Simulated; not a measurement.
Input of a run:

The input input.yaml:

```yaml
crystal:
  lattice:
    - [4.6964, 0.0, 0.0]
    - [0.2074845662, 4.8691813598, 0.0]
    - [0.7315390857, 0.1347758051, 5.7810405412]
  atoms:
    - { symbol: W, position: [0.9834, 0.267, 0.8255] }
    - { symbol: W, position: [0.0166, 0.733, 0.1745] }
    - { symbol: Cu, position: [0.5038, 0.2362, 0.3379] }
    - { symbol: Cu, position: [0.4962, 0.7638, 0.6621] }
    - { symbol: O, position: [0.2155, 0.0512, 0.0964] }
    - { symbol: O, position: [0.7845, 0.9488, 0.9036] }
    - { symbol: O, position: [0.2707, 0.0956, 0.6141] }
    - { symbol: O, position: [0.7293, 0.9044, 0.3859] }
    - { symbol: O, position: [0.7757, 0.4324, 0.1231] }
    - { symbol: O, position: [0.2243, 0.5676, 0.8769] }
    - { symbol: O, position: [0.7519, 0.4171, 0.6444] }
    - { symbol: O, position: [0.2481, 0.5829, 0.3556] }
hamiltonian:
  xc: pbesol
  pseudopotentials: { kind: paw }
kpoints:
  mp_grid: { grid: [6, 6, 5] }
scf:
  occupations: { method: fermi_dirac, width: 0.05 }
output:
  forces: true
  stress: true
  eigenvalues: true
```

Potentials or basis: built-in PAW.

Launch:

```sh
$ dft run input.yaml --threads 4 --pin off --max-ram 11264MiB --backend cpu --events-out ev --progress --plain --runs-dir out
```

(1) What does it give for the pressure?

(2) Predict the largest force.

(3) What does it give for the band gap on the k mesh?

## Answers

(1) -0.1 GPa.

(2) 3.020 eV/Å.

(3) none (metal or under the smearing width).

Caveat: the pressure holds a Pulay correction of +0.8 GPa for the finite cutoff; the run has no spin polarisation; semilocal functionals often make such compounds metallic where correlation or magnetic order opens a gap, which also shifts bond lengths; the PAW data sets come from PBE, with cores solved anew for the run's functional, which leaves a small shift of forces and pressure; forces of over 1 eV/Å show positions far from the minimum, so gaps and moduli don't describe the material at rest.

The gap isn't set beside the measured one, since this odd mesh misses points on the zone boundary.

Cost: the PBEsol single point behind this (12 atoms in its input) took 11 s of wall time on 4 threads of AMD EPYC 7R43 (Zen 3), with a peak memory of 0.98 GiB. The host was shared, and the program was a development build.
